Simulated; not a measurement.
# ZrO2: further runs on the relaxed cell, part 2 of 2

This session takes ZrO2 and sets out to see whether it has a gap, which orbitals make up the states near it and how charge is shared, get the carriers' masses, compare with the cell as listed and compute the optical spectrum.

DFT r2SCAN, scalar-relativistic, plane waves, PAW. The steps go on from the part before.

**4. Levels beside the edges**

Contents of input.yaml:

```yaml
crystal:
  lattice:
    - [3.6014526588, 0.0, 0.0]
    - [0.0, 3.6014526588, 0.0]
    - [0.0, 0.0, 5.2281147937]
  atoms:
    - { symbol: Zr, position: [0.0, 0.0, 0.0] }
    - { symbol: Zr, position: [0.5, 0.5, 0.5] }
    - { symbol: O, position: [0.0, 0.5, 0.1967750552] }
    - { symbol: O, position: [0.0, 0.5, 0.6967750552] }
    - { symbol: O, position: [0.5, 0.0, 0.3032249448] }
    - { symbol: O, position: [0.5, 0.0, 0.8032249448] }
basis:
  ecutwfc: 500
kpoints:
  mp_grid: { grid: [6, 6, 6] }
hamiltonian:
  xc: r2scan
scf:
  occupations: { method: gaussian, width: 0.02 }
output:
  forces: false
  stress: false
  eigenvalues: true
  eigenstates:
    kpoints:
      - [0.223958, 0.229167, 0.0]
      - [0.23542178, 0.229167, 0.0]
      - [0.21249422, 0.229167, 0.0]
      - [0.223958, 0.24063078, 0.0]
      - [0.223958, 0.21770322, 0.0]
      - [0.223958, 0.229167, 0.016641606]
      - [0.223958, 0.229167, -0.016641606]
      - [0.232064116, 0.237273116, 0.0]
      - [0.215851884, 0.221060884, 0.0]
      - [0.232064116, 0.229167, 0.011767393]
      - [0.215851884, 0.229167, -0.011767393]
      - [0.223958, 0.237273116, 0.011767393]
      - [0.223958, 0.221060884, -0.011767393]
      - [0.230576616, 0.235785616, 0.009608036]
      - [0.217339384, 0.222548384, -0.009608036]
      - [0.0, 0.0, 0.0]
      - [0.01146378, 0.0, 0.0]
      - [-0.01146378, 0.0, 0.0]
      - [0.0, 0.01146378, 0.0]
      - [0.0, -0.01146378, 0.0]
      - [0.0, 0.0, 0.016641606]
      - [0.0, 0.0, -0.016641606]
      - [0.008106116, 0.008106116, 0.0]
      - [-0.008106116, -0.008106116, 0.0]
      - [0.008106116, 0.0, 0.011767393]
      - [-0.008106116, 0.0, -0.011767393]
      - [0.0, 0.008106116, 0.011767393]
      - [0.0, -0.008106116, -0.011767393]
      - [0.006618616, 0.006618616, 0.009608036]
      - [-0.006618616, -0.006618616, -0.009608036]
    e_range: [-6.097651, 6.097651]
checkpoint:
  read: start.run
  write: ck
  compress: false
  write_wavefunctions: false
  write_every: 100000
```

Started as:

```console
$ dft run input.yaml --threads 1 --pin off --max-ram 2560MiB --backend cpu --events-out ev --progress --plain --runs-dir out
```

Output, cut to the lines that bear on the results:

```text
[...]
NSCF: frozen V_eff on 30 k-points
SCF converged after 2 iterations
Free energy (F): -10676.295854 eV
[...]
E sigma→0 (E₀):  -10676.295854 eV
Fermi energy:    13.034608 eV
[...]
--- Band table (eV; the first three rows and the last of 40) ---
[...]
```

Run time: 7.6 s. Hardware: 1 thread of Intel Xeon Platinum 8488C (Sapphire Rapids), shared host; peak memory 0.5 GiB.

The search puts the valence top at k = (0.224, 0.229, 0.000) and the conduction bottom at (0.000, 0.000, 0.000), 4.60 eV apart.

Curvature masses (electron masses; step 0.02 1/Å; n/a where the band is flat or the point is no extremum):

```
 carrier  band     x     y     z  [110]  [101]  [011]  [111]
    hole    24  3.61  3.55  0.70   2.17   1.17   1.17   1.28
electron    25  0.63  0.63  2.22   0.63   0.98   0.98   0.83
```

**5. The cell as listed, for comparison**

Contents of input.yaml:

```yaml
crystal:
  lattice:
    - [3.5961, 0.0, 0.0]
    - [0.0, 3.5961, 0.0]
    - [0.0, 0.0, 5.177]
  atoms:
    - { symbol: Zr, position: [0.0, 0.0, 0.0] }
    - { symbol: Zr, position: [0.5, 0.5, 0.5] }
    - { symbol: O, position: [0.0, 0.5, 0.203] }
    - { symbol: O, position: [0.0, 0.5, 0.703] }
    - { symbol: O, position: [0.5, 0.0, 0.297] }
    - { symbol: O, position: [0.5, 0.0, 0.797] }
basis:
  ecutwfc: 500
kpoints:
  mp_grid: { grid: [6, 6, 6] }
hamiltonian:
  xc: r2scan
scf:
  occupations: { method: gaussian, width: 0.02 }
output:
  forces: true
  stress: true
  eigenvalues: true
  populations: true
```

Started as:

```console
$ dft run input.yaml --threads 1 --pin off --max-ram 2560MiB --backend cpu --events-out ev --progress --plain --runs-dir out
```

Output, cut to the lines that bear on the results:

```text
[...]
SCF converged after 7 iterations
Free energy (F): -10676.286522 eV
[...]
E sigma→0 (E₀):  -10676.286522 eV
Fermi energy:    13.256838 eV
[...]
--- Forces (eV/Å), atoms counted from 1 ---
  atom   1  Zr     0.00000000     0.00000000     0.00000000
  atom   2  Zr     0.00000000     0.00000000    -0.00000000
  atom   3  O      0.00000000     0.00000000    -0.06416860
  atom   4  O      0.00000000     0.00000000    -0.06416860
  atom   5  O      0.00000000     0.00000000     0.06416860
  atom   6  O      0.00000000     0.00000000     0.06416860
[...]
--- Stress (GPa, compression-positive) ---
        1.111203       0.000000       0.000000
        0.000000       1.111203       0.000000
        0.000000       0.000000       2.196979
  P = ⅓ Tr σ = 1.4731 GPa (14.731 kbar)
--- Band table (eV; the first three rows and the last of 40) ---
[...]
--- Löwdin populations: 6 sites ---
  site symbol       q [e]
     0     Zr     10.4558
     1     Zr     10.4558
     2      O      6.7204
     3      O      6.7204
     4      O      6.7204
     5      O      6.7204
  spilling = 0.004310 (of n_electrons = 48.000000)
```

Run time: 8.6 s. Hardware: 1 thread of Intel Xeon Platinum 8488C (Sapphire Rapids), shared host; peak memory 0.56 GiB.

Per atom:

```
atom  Löwdin electrons
 Zr1             10.46
 Zr2             10.46
  O3              6.72
  O4              6.72
  O5              6.72
  O6              6.72
```

The Löwdin counts miss 0.21 of the 48 electrons, which the atomic orbitals do not span, so they are no charges.

**6. Atoms relaxed in the listed cell**

input.yaml, as its differences from that of step 5:

```diff
@@ -24,2 +24,5 @@
   eigenvalues: true
-  populations: true
+relax:
+  adjacent_minimum: "off"
+  f_tol: 0.01
+  max_steps: 40
```

Started as:

```console
$ dft run input.yaml --threads 1 --pin off --max-ram 2560MiB --backend cpu --events-out ev --progress --plain --runs-dir out
```

Output, cut to the lines that bear on the results:

```text
[...]
SCF converged after 2 iterations
Free energy (F): -10676.288324 eV
[...]
E sigma→0 (E₀):  -10676.288324 eV
Fermi energy:    13.259364 eV
[...]
--- Forces (eV/Å), atoms counted from 1 ---
  atom   1  Zr     0.00000000     0.00000000    -0.00000000
  atom   2  Zr     0.00000000     0.00000000     0.00000000
  atom   3  O      0.00000000     0.00000000     0.00188498
  atom   4  O      0.00000000     0.00000000     0.00188498
  atom   5  O      0.00000000     0.00000000    -0.00188498
  atom   6  O      0.00000000     0.00000000    -0.00188498
[...]
--- Stress (GPa, compression-positive) ---
        1.560834       0.000000       0.000000
        0.000000       1.560834       0.000000
        0.000000       0.000000       3.304336
  P = ⅓ Tr σ = 2.1420 GPa (21.420 kbar)
--- Band table (eV; the first three rows and the last of 40) ---
[...]
--- Relaxed structure (4 steps of the walk, 4 accepted, 0 SCFs on fresh bases) ---
  F+E_penalty+E_count = -10676.28832446 eV   max|allowed force component| = 1.879e-3 eV/Å
  atoms:
    - { symbol: Zr, position: [1.1506187577916222e-36, -2.0920341050756767e-37, -3.720166011951393e-35] }
    - { symbol: Zr, position: [0.5, 0.5, 0.5] }
    - { symbol: O, position: [1.5690255788067574e-36, 0.5, 0.20025833024713544] }
    - { symbol: O, position: [-3.0334494523597315e-36, 0.5, 0.7002583302471355] }
    - { symbol: O, position: [0.5, 0.0, 0.2997416697528646] }
    - { symbol: O, position: [0.5, 3.138051157613515e-37, 0.7997416697528646] }
```

It took 27 s on 1 thread of Intel Xeon Platinum 8488C (Sapphire Rapids), shared host; peak memory 0.57 GiB.

**7. Optical spectrum**

Contents of input.yaml:

```yaml
crystal:
  lattice:
    - [3.6014526588, 0.0, 0.0]
    - [0.0, 3.6014526588, 0.0]
    - [0.0, 0.0, 5.2281147937]
  atoms:
    - { symbol: Zr, position: [0.0, 0.0, 0.0] }
    - { symbol: Zr, position: [0.5, 0.5, 0.5] }
    - { symbol: O, position: [0.0, 0.5, 0.1967750552] }
    - { symbol: O, position: [0.0, 0.5, 0.6967750552] }
    - { symbol: O, position: [0.5, 0.0, 0.3032249448] }
    - { symbol: O, position: [0.5, 0.0, 0.8032249448] }
basis:
  ecutwfc: 500
kpoints:
  mp_grid: { grid: [6, 6, 6] }
hamiltonian:
  xc: r2scan
scf:
  occupations: { method: gaussian, width: 0.02 }
  n_extra_bands: 24
output:
  forces: false
  stress: false
  eigenvalues: true
  optics: { e_range: [0, 14], sigma: 0.1, nscf_kmesh: { grid: [9, 9, 9] } }
checkpoint:
  read: start.run
  write: ck
  compress: false
  write_wavefunctions: false
  write_every: 100000
```

Started as:

```console
$ dft run input.yaml --threads 1 --pin off --max-ram 2560MiB --backend cpu --events-out ev --progress --plain --runs-dir out
```

Output:

```text
Warning: RAYON_NUM_THREADS=1 ignored (pool sized by the plan → 1); use --threads N
scf.n_extra_bands = 24 over 24 filled bands (N_el = 48.0): the run solves 48 bands
[... 10 set-up lines as earlier in the session ...]
Crystal: 6 atoms, lattice volume = 67.811 Å³
Basis set: ecut = 500 eV, 1739 PW (Γ), exchange–correlation on 108×108×160 points (64 copies of the dense FFT grid, shifted against one another)
Bands: 48, of which v1, the nominal top of the filled ones, is band 24 counted from 1 (23 counted from 0)
[... 2 set-up lines as earlier in the session ...]
k-points: 40 of 216
[... 7 set-up lines as earlier in the session ...]
Initial density: read from a saved state, or passed on in memory by an earlier SCF of this step, an earlier step, the calling program or the single point that the run made first
Stability of the state it starts from, as read at its close in the unpolarized treatment: not read negative (Ritz values of 1 − χ₀K, real part plus size of imaginary part, from 0.91 to 1.2, by its mixing steps under the symmetry group of the SCF that read it)
[... 2 set-up lines as earlier in the session ...]
iter 1 solved again at ethr=3.16e-8 eV; its pass at ethr=3.10e-3 eV (dr2=1.51e-5 eV) is discarded
SCF iter   1: F=—  HF=-10676.295854 eV  |F-HF|=—  |Δ(HF+E_count)|=         —  Δρ=7.86e-6  dr2=4.54e-8  dr2_τ=1.10e-9  ethr=3.16e-8  ⟨swp⟩=4.5  Hψ=15203  notcnv=0
preconditioner: auto → Resta (q_TF=auto, 2.576 Å⁻¹)  ε∞=2.4  [insulator: Δε(μ)=4.619 eV  Ē_g=25.357 eV  σ=0.020 eV  W_gap=1.00  n_scr=20 (ndim 8)  ℏωp=29.9 eV  f_vac=0.019  D(μ)=0.00/eV (n_scr^D=0)  ε∞_Penn≈2.4]
SCF iter   2: F=—  HF=-10676.295854 eV  |F-HF|=—  |Δ(HF+E_count)|=   3.36e-7  Δρ=3.37e-6  dr2=3.11e-9  dr2_τ=2.59e-9  ethr=9.45e-11  ⟨swp⟩=2.1  Hψ=2753  notcnv=0
SCF iter   3: F=—  HF=-10676.295854 eV  |F-HF|=—  |Δ(HF+E_count)|=  6.55e-11  Δρ=1.40e-6  dr2=7.68e-10  dr2_τ=6.88e-11  ethr=6.47e-12  ⟨swp⟩=2.2  Hψ=2497  notcnv=0
SCF iter   4: F=—  HF=-10676.295854 eV  |F-HF|=—  |Δ(HF+E_count)|=  2.00e-10  Δρ=2.44e-7  dr2=2.40e-11  dr2_τ=3.41e-12  ethr=1.60e-12  ⟨swp⟩=2.0  Hψ=2475  notcnv=0
SCF iter   5: F=-10676.295854 eV  HF=-10676.295854 eV  |F-HF|=0.00e0  |Δ(HF+E_count)|=  3.64e-12  Δρ=3.27e-8  dr2=6.53e-13  dr2_τ=8.79e-14  ethr=1.00e-12  ⟨swp⟩=2.7  Hψ=3400  notcnv=0
SCF 1 converged in 5 iterations: F = -10676.295854 eV  dr2 = 6.53e-13
NSCF: frozen V_eff on 75 k-points
Optics k sum: 0 of 75 k-points
[...]
NSCF: frozen V_eff on 1 k-points
NSCF: frozen V_eff on 1 k-points
NSCF: frozen V_eff on 1 k-points
NSCF: frozen V_eff on 1 k-points
NSCF: frozen V_eff on 1 k-points
SCF converged after 5 iterations
Free energy (F): -10676.295854 eV
Harris-Foulkes:  -10676.295854 eV  (|F-HF|=0.00e0)
Internal energy: -10676.295854 eV  (E = F + TS)
E sigma→0 (E₀):  -10676.295854 eV
Fermi energy:    13.034600 eV
--- Per-component energies (eV) ---
  E_band       = -186.099100
  E_kinetic    = 1378.122825
  E_local      = -2353.540566  (includes V_loc(G=0)·N_el)
  E_nonlocal   = 339.297758
  E_hartree    = 778.154535
  E_xc         = -610.931865
  E_vxc        = -852.415614  (∫ρ·V_xc dr)
  E_paw        = -6579.200282  (= ΣΔE_a)
  E_vpaw       = -305.695959  (= ΣTr[D̂ρ^β])
  E_aug_tail   = 0.004123  (compensation charges beyond the density's cutoff)
  E_vtau       = 51.819259  (kinetic-family band-sum trace: ∫τ·v_τ [+ j·A + Jᵃ·Aᵃ] dr)
  E_ewald      = -3627.745136
  E_core_change = -0.457247  (= ΣΔE_core)
  E_smearing   = -0.000000  (= −TS)
  E_closure    = -0.000000  (closes the sum)
  Σ components = -10676.295854   (vs F -10676.295854, Δ=0.00e0)
--- Band table (eV; the first three rows and the last of 40) ---
  k-point 0: bands = ["-38.1452", "-38.0919", "-16.0186", "-15.4400", "-15.4400", "-15.3430", "-15.2949", "-15.2949", "-7.7548", "-6.5663", "-5.9130", "-5.6691", "5.8761", "6.0800", "6.2576", "6.2576", "8.3110", "8.3110", "9.4216", "9.4216", "10.0239", "10.5865", "10.6341", "10.6341", "15.3441", "15.8470", "16.5270", "16.6186", "17.9467", "18.2948", "19.3305", "19.3305", "20.9730", "20.9730", "21.3787", "24.9196", "25.3253", "26.3452", "27.1470", "27.1470", "28.5278", "29.0646", "29.0646", "29.7004", "33.3399", "33.6408", "35.8975", "36.2935"]
  k-point 1: bands = ["-38.1416", "-38.0955", "-15.9788", "-15.4304", "-15.4304", "-15.3950", "-15.3047", "-15.3047", "-7.6374", "-6.5111", "-6.0544", "-5.7278", "6.0888", "6.3350", "6.3350", "6.3371", "7.9981", "7.9981", "9.6309", "9.6820", "9.6820", "10.1802", "10.6546", "10.6546", "15.4120", "15.9577", "16.4333", "16.6208", "18.2802", "18.6793", "19.3708", "19.3708", "20.7929", "20.7929", "21.2351", "23.1847", "26.2418", "27.0639", "27.3325", "27.3325", "28.5366", "28.9821", "28.9821", "30.0175", "33.1379", "34.5139", "35.5092", "35.9330"]
  k-point 2: bands = ["-38.1319", "-38.1053", "-15.8668", "-15.5312", "-15.4042", "-15.4042", "-15.3314", "-15.3314", "-7.3164", "-6.4126", "-6.3560", "-5.9000", "6.5622", "6.5622", "6.7038", "7.0457", "7.4649", "7.4649", "8.6975", "9.2063", "10.0381", "10.0381", "10.6959", "10.6959", "15.6043", "16.1905", "16.2321", "16.6278", "19.0234", "19.5169", "19.5169", "19.5404", "20.3761", "20.3761", "20.7673", "21.6097", "26.2540", "27.3248", "27.7842", "27.7842", "28.7266", "28.7266", "29.9098", "30.9197", "32.8179", "33.9170", "35.7741", "36.1851"]
  k-point 39: bands = ["-38.0833", "-38.0833", "-15.8429", "-15.8429", "-15.8429", "-15.8429", "-15.4656", "-15.4656", "-5.9873", "-5.9873", "-5.9873", "-5.9873", "6.5024", "6.5024", "6.8785", "6.8785", "8.9463", "8.9463", "8.9463", "8.9463", "9.2670", "9.2670", "10.6622", "10.6622", "16.4275", "16.4275", "16.9683", "16.9683", "17.7266", "17.7266", "17.7266", "17.7266", "19.5462", "19.5462", "24.3974", "24.3974", "27.9592", "27.9592", "27.9592", "27.9592", "27.9795", "27.9795", "32.3853", "32.3853", "32.3853", "32.3853", "32.4278", "32.4278"]
```

Run time: 98 s. Hardware: 1 thread of Intel Xeon Platinum 8488C (Sapphire Rapids), shared host; peak memory 1.6 GiB.

This is the independent-particle response: no local fields and no excitons. The solved bands cover transitions up to 12.0 eV in what follows. Bands above them add 0.16 to ε₁ at zero energy, put in as a constant. From optics.tsv, light polarised along z:

```
E (eV)     ε₁     ε₂
   0.4   4.75   0.00
   0.8   4.77   0.00
   1.2   4.81   0.00
   1.6   4.87   0.00
   2.0   4.94   0.00
   2.4   5.04   0.00
   2.8   5.17   0.00
   3.2   5.34   0.00
   3.6   5.55   0.00
   4.0   5.84   0.00
   4.4   6.23   0.00
   4.8   6.86   0.00
   5.2   8.18   0.51
   5.6   9.11   1.82
   6.0   8.49   4.35
   6.4   6.79   4.20
   6.8   6.86   5.24
   7.2   6.19   4.83
   7.6   7.31   4.64
   8.0   8.58   9.03
   8.4   4.22   9.05
   8.8   3.79   9.30
   9.2   0.31  10.26
   9.6  -2.15   8.02
  10.0  -2.64   5.85
  10.4  -2.14   4.68
  10.8  -1.63   3.74
  11.2  -2.40   3.95
  11.6  -2.45   2.21
  12.0  -1.49   1.59
```

**8. Summary of results**

What follows sums up all 2 parts.

| quantity | value |
| --- | --- |
| gap | 4.60 eV, indirect on the path |
| Bader charges | Zr +2.70, O -1.35 e |
| gap over the zone | 4.60 eV, indirect |
| valence top, conduction bottom (fractional k) | (0.224, 0.229, 0.000), (0.000, 0.000, 0.000) |
| hole masses | 0.70 to 3.61 m0 along the directions sampled |
| electron masses | 0.63 to 2.22 m0 along the directions sampled |
| listed cell | 1.6 meV/atom above the relaxed cell, 1.5 GPa, gap 4.57 eV |
| listed cell, atoms relaxed | 1.3 meV/atom above the relaxed cell, 2.1 GPa, gap 4.57 eV |
| highest peak of ε₂ (z) | 10.8 at 9.0 eV |
| reflectivity at 2.2 eV (z) | 0.15 |
| ε₁ at zero energy (z) | 4.74 |
| α passes 10⁴ cm⁻¹ (z) | at 5.2 eV |

It has a gap of 4.60 eV, with the valence top between M and Γ and the conduction bottom at Γ on the path. Of the projected weight, the top eV of the valence band is O 2p (92 %), and the lowest eV of the conduction band Zr 4d (90 %). By Bader's charges (2.7 e at most) the bonding is polar. Electron masses come out at 0.63 to 2.22 and hole masses at 0.70 to 3.61 m0. These cover the sampled directions only. Held at the listed cell, the crystal is under 2.1 GPa and lies 1.3 meV/atom higher. Absorption along z passes 10⁴ cm⁻¹ at 5.2 eV, beside a least direct gap of 4.71 eV on the SCF mesh. The energies are Kohn-Sham differences, with no quasiparticle shift and no excitons. With a semilocal gap the spectrum usually lies too low in energy, while excitons would move weight downwards.
